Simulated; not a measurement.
Bulk crystal (InP$_{3}$) after relaxation:

Space group R-3m:H (No. 166). a = 7.430 Å, b = 7.430 Å, c = 9.838 Å, α = 90.00°, β = 90.00°, γ = 120.00°
```csv
atom,site,symmetry,x,y,z
In,6c,3m,0.3333,0.6667,0.9399
P,18h,.m,0.5178,0.4822,0.2769
```

Miller indices refer to the conventional cell of R-3m (No. 166), a = 7.430 Å, b = 7.430 Å, c = 9.838 Å, α = 90.00°, β = 90.00°, γ = 120.00°.

Consider the (101) slab of 6 planes, 13.7 Å thick with 15 Å of vacuum as cut; outer planes InP3 (top) and InP3 (bottom), all atoms relaxed.

Computed with an electronic-structure code, DFT PBEsol, scalar-relativistic, plane waves, PAW. Cutoff 420 eV; k points 7×7×1 on the computed 24-atom cell (Γ-centred); Gaussian smearing, width 0.10 eV; no spin polarisation. A dipole correction removes the field between periodic images along c.

(1) Predict the surface energy (mean of both faces).

(2) Estimate the work function.

(3) The top two planes lie 2.491 Å apart in the bulk. How does relaxation change this?

Answers

(1) 0.50 J/m².

(2) 4.48 eV.

(3) The spacing becomes 2.408 Å (-3.3 %), and the top plane rumples by 0.186 Å.

Cost: 4 of the runs behind this (inputs of 8 to 24 atoms) needed 14 s to 9 min of wall time each, on 2 threads of Intel Xeon 6975P-C (Granite Rapids) or Intel Xeon Platinum 8259CL (Skylake/Cascade Lake). The hosts were shared with other jobs. The program was a development build.
